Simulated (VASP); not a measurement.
# SiC (Moissanite 3C): band structure with PBE

**Measured values to compare with.**

From “Insight into the structural, elastic and electronic properties of a new orthorhombic 6O-SiC polytype”, 2020, pmc:7200658, for a bulk crystal of SiC: band gap 2.4 eV (indirect).

SiC (Moissanite 3C):

```
CELL_PARAMETERS angstrom
0.00000 2.17900 2.17900
2.17900 0.00000 2.17900
2.17900 2.17900 0.00000
ATOMIC_POSITIONS crystal
Si 0.00000 0.00000 0.00000
C 0.75000 0.75000 0.75000
```

```
Program                : VASP 6.6.1
Task                   : band structure
Functional             : PBE
Potentials or basis    : VASP PAW PBE potentials, release 64 (Si_GW, C_GW)
Cutoff                 : 550 eV
k mesh                 : 10 × 10 × 10
Occupations            : fermi-dirac, width 0.05 eV
Spin                   : no spin polarisation
Further INCAR settings : ALGO = Normal; EDIFF = 1e-06; NBANDS = 11
```

- Pressure: 3.3 GPa
- Band gap on the k mesh: 1.36 eV, indirect (least direct gap 4.54 eV)
- Band gap along the path: 1.36 eV, indirect (least direct gap 4.54 eV)

Levels at the corners of the path, in eV from the valence-band top:
```tsv
point	band 1	band 2	band 3	band 4	band 5	band 6	band 7	band 8	band 9
Γ	-15.41	0.00	0.00	0.00	6.23	7.30	7.30	7.30	14.50
X	-10.39	-7.80	-3.19	-3.19	1.36	4.32	14.02	14.02	14.78
X	-10.39	-7.80	-3.19	-3.19	1.36	4.32	14.02	14.02	14.78
W	-10.16	-7.02	-4.99	-4.69	5.21	9.44	9.45	9.77	14.22
W	-10.16	-7.02	-4.99	-4.69	5.21	9.44	9.45	9.77	14.22
K	-10.39	-7.27	-5.54	-2.60	3.11	7.77	11.84	12.45	13.03
K	-10.39	-7.27	-5.54	-2.60	3.11	7.77	11.84	12.45	13.03
Γ	-15.41	0.00	0.00	0.00	6.23	7.30	7.30	7.30	14.50
Γ	-15.41	0.00	0.00	0.00	6.23	7.30	7.30	7.30	14.50
L	-11.84	-8.54	-1.05	-1.05	5.43	7.23	7.23	10.06	16.20
L	-11.84	-8.54	-1.05	-1.05	5.43	7.23	7.23	10.06	16.20
U	-10.39	-7.27	-5.54	-2.60	3.11	7.77	11.84	12.45	13.03
U	-10.39	-7.27	-5.54	-2.60	3.11	7.77	11.84	12.45	13.03
W	-10.16	-7.02	-4.99	-4.69	5.21	9.44	9.45	9.77	14.22
W	-10.16	-7.02	-4.99	-4.69	5.21	9.44	9.45	9.77	14.22
L	-11.84	-8.54	-1.05	-1.05	5.43	7.23	7.23	10.06	16.20
L	-11.84	-8.54	-1.05	-1.05	5.43	7.23	7.23	10.06	16.20
K	-10.39	-7.27	-5.54	-2.60	3.11	7.77	11.84	12.45	13.03
U	-10.39	-7.27	-5.54	-2.60	3.11	7.77	11.84	12.45	13.03
X	-10.39	-7.80	-3.19	-3.19	1.36	4.32	14.02	14.02	14.78
```

It took 51 s on 1 thread of AMD EPYC 7571, on a shared host, peak memory 0.12 GiB.

Against the measured gap of SiC, 2.4 eV (indirect; quoted in “Insight into the structural, elastic and electronic properties of a new orthorhombic 6O-SiC polytype”, 2020, pmc:7200658), the calculated 1.36 eV is off by -1.04 eV. The value is that of PBE, without temperature or zero-point motion. Semilocal functionals fall short of measured gaps as a rule.
